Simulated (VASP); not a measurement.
Crystal: CSO.

```
C S O
1.0
     3.29399    1.90179    2.02352
    -3.29399    1.90179    2.02352
     0.00000   -3.80357    2.02352
C S O
1 1 1
Direct
  0.79770 0.79770 0.79770
  0.54100 0.54100 0.54100
  0.99149 0.99149 0.99149
```

The cell comes from a database or a generator and needn't be the stable form of this composition.

```yaml
Program: VASP 6.6.1
Task: relaxation of cell and atoms
Functional: rev-vdW-DF2
Potentials_or_basis: VASP PAW PBE potentials, release 64 (C, S, O)
Cutoff: 600 eV
k_mesh: 9 × 9 × 7
Occupations: gaussian, width 0.03 eV
Spin: no spin polarisation
```

At the start: pressure -0.7 GPa; volume 25.35 Å³/atom.

**Question.** How do energy, volume and symmetry change on relaxing?

**Answer.** Over 35 steps the energy falls by 14.8 meV/atom and the volume is 20.42 Å³/atom (-19.5 %); space group R3m (No. 160, to 0.05 Å).

The path:
```csv
step,energy change (eV),largest force (eV/Å),pressure (GPa),volume (Å³)
1,0.0000,0.1420,-0.65,76.06
2,0.0043,1.3534,0.42,74.92
3,-0.0009,0.3553,-0.34,75.71
4,-0.0026,0.3513,-0.35,75.35
5,-0.0074,0.3401,-0.37,74.25
6,-0.0164,0.3564,-0.42,72.09
7,-0.0316,0.4488,-0.41,67.89
8,-0.0416,0.6780,0.07,59.97
9,-0.0263,1.8367,-0.42,58.40
10,-0.0430,0.1725,-0.06,59.62
11,-0.0432,0.1810,0.56,59.71
12,-0.0434,0.0872,0.30,59.67
13,-0.0433,0.2637,0.12,59.81
14,-0.0435,0.0676,0.21,59.73
15,-0.0436,0.0648,0.11,59.86
16,-0.0437,0.1185,-0.12,60.11
17,-0.0438,0.1149,-0.11,60.14
18,-0.0439,0.1207,-0.09,60.25
19,-0.0440,0.1584,-0.05,60.47
20,-0.0440,0.2050,-0.02,60.57
21,-0.0442,0.1500,0.01,60.68
22,-0.0445,0.0307,0.10,60.98
23,-0.0445,0.0289,0.07,61.03
24,-0.0445,0.0563,-0.01,61.12
25,-0.0445,0.0424,-0.02,61.15
26,-0.0445,0.0270,-0.04,61.22
27,-0.0445,0.0267,-0.04,61.24
28,-0.0445,0.0193,-0.01,61.25
29,-0.0445,0.0292,0.04,61.26
30,-0.0445,0.0235,0.00,61.25
31,-0.0445,0.0182,-0.01,61.25
32,-0.0445,0.0194,0.01,61.25
33,-0.0445,0.0210,0.02,61.25
34,-0.0445,0.0220,0.02,61.25
35,-0.0445,0.0084,0.02,61.26
```

Final structure:
```cif
data_structure
_symmetry_space_group_name_H-M 'P 1'
_symmetry_Int_Tables_number 1
_cell_length_a 3.9906
_cell_length_b 3.9906
_cell_length_c 3.9906
_cell_angle_alpha 98.439
_cell_angle_beta 98.439
_cell_angle_gamma 98.439
_cell_volume 61.26
loop_
_atom_site_label
_atom_site_type_symbol
_atom_site_fract_x
_atom_site_fract_y
_atom_site_fract_z
_atom_site_occupancy
C1 C 0.79867 0.79867 0.79867 1
S1 S 0.53047 0.53047 0.53047 1
O1 O 0.00106 0.00106 0.00106 1
```

Caveat: the standard files for N, O and F lose accuracy on very short bonds; the volume moved by over 15 % at a fixed basis, so the end points are rough; the PAW data sets were made with another functional, which shifts forces and pressure a little.

The rev-vdW-DF2 cell relaxation behind this (3 atoms in its input) took 27 min of wall time on one MPI rank of AMD EPYC 9R45 (Zen 5). The command was `mpirun -np 1 vasp_std > vasp.out`. The host was shared, so the time is rough.
